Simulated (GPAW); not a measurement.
GaP:

```
Ga P
1.0
     0.00000    2.72525    2.72525
     2.72525    0.00000    2.72525
     2.72525    2.72525    0.00000
Ga P
1 1
Direct
  0.00000 0.00000 0.00000
  0.75000 0.75000 0.75000
```

| Property | Result |
| --- | --- |
| Program | GPAW 26.7.0 |
| Task | relaxation of cell and atoms |
| Functional | revPBE |
| Potentials or basis | the program's PAW data sets (release 1.2.1) made for this functional |
| Cutoff | 600 eV |
| Basis | pw |
| k mesh | 8 × 8 × 8 |
| Occupations | fermi-dirac, width 0.05 eV |
| Spin | no spin polarisation |

At the start: pressure 6.1 GPa; volume 20.24 Å³/atom.

**Question.** How do energy, volume and symmetry change on relaxing?

**Answer.** Over 4 steps the energy falls by 26.1 meV/atom and the volume is 21.69 Å³/atom (+7.2 %); space group F-43m (No. 216, to 0.05 Å).

The path:
```csv
step,energy change (eV),largest force (eV/Å),pressure (GPa),volume (Å³)
1,0.0000,0.0000,6.11,40.48
2,-0.0223,0.0000,4.48,41.16
3,-0.0520,0.0000,0.34,43.20
4,-0.0523,0.0000,0.02,43.38
```

Final structure:
```
CELL_PARAMETERS angstrom
0.00000 2.78874 2.78874
2.78874 0.00000 2.78874
2.78874 2.78874 0.00000
ATOMIC_POSITIONS crystal
Ga 0.00000 0.00000 0.00000
P 0.75000 0.75000 0.75000
```

Caveat: the data sets keep Ga 3d, Li 1s and Be 1s frozen, and some such compounds lay over 1.5 % in volume off other programs; the real-space grid changes only in steps as the cell moves.

The revPBE cell relaxation behind this (2 atoms in its input) needed 39 s on one thread of Arm Neoverse V1. The host was shared, so the time is rough.
